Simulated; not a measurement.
## ScCuO₂, a database entry at a rescaled volume

```yaml
crystal:
  lattice:
    - [1.61563, -0.93279, 11.44849]
    - [-1.61563, 0.93278, 5.72424]
    - [1.61563, 2.79835, 0.00000]
  atoms:
    - { symbol: Sc, position: [0.00000, 0.50000, 0.50000] }
    - { symbol: Sc, position: [0.50000, 0.50000, 0.00000] }
    - { symbol: O, position: [0.10520, 0.10520, 0.00000] }
    - { symbol: O, position: [0.60520, 0.10520, 0.50000] }
    - { symbol: O, position: [0.39480, 0.89480, 0.50000] }
    - { symbol: O, position: [0.89480, 0.89480, 0.00000] }
    - { symbol: Cu, position: [0.00000, 0.00000, 0.00000] }
    - { symbol: Cu, position: [0.50000, 0.00000, 0.50000] }
```

Method: r2SCAN, with U_eff = 6.75 eV on Cu d (all-electron-ortho-atomic projectors), no spin polarisation; PAW, plane waves to 500 eV, 4×7×6 Γ-centred mesh, fermi-dirac occupations (width 0.1 eV), atoms fixed.

Task: Which atom feels the largest force, and which way?

Result: The largest is on O3 (and as large on other atoms): 1.42 eV/Å, components (0.00, 0.00, 1.42). It makes 180° with the line to a nearest neighbour, Cu7 at 1.81 Å, pointing away from it.

Task: Metal or insulator? Give the gap.

Result: The gap is 3.49 eV, indirect (the least direct gap found is 3.51 eV).

Task: Which orbitals make up the band edges?

Result: Within 0.7 eV of the edges, the states project mainly on Cu d (49 %), O p (34 %) and Cu s (13 %) below the gap and on Sc d (63 %) and Cu s (13 %) above it.

Task: What does the stress say?

Result: The pressure is -1.0 GPa (compression positive), so with the atoms held at these fractions the cell would first shrink; the forces are large, so a full relaxation may end otherwise. The principal stresses -4.1, -4.1, 5.0 GPa differ, so its shape would change too.

Task: What do density and ELF say about some of the short contacts?

Result: O–Cu at 1.81 Å: least valence density 0.90 e/Å³ and ELF 0.23 there. Sc–O at 2.14 Å: least valence density 0.45 e/Å³ and ELF 0.14 there. Both are smooth PAW fields, read partly inside the augmentation spheres.

Task: Which element gives electrons and which takes them?

Result: Bader charges in e: Sc +2.10, Cu +0.56, O -1.33. In the mean Sc gives up most and O takes most.

Origin: a database entry at a rescaled volume.

Run time, from a saved density: 2.1 min on 1 thread of Arm Neoverse V2, with other jobs on the host, peak memory 1.3 GiB. The time holds forces, stress, Bader, DOS, bands, ELF.
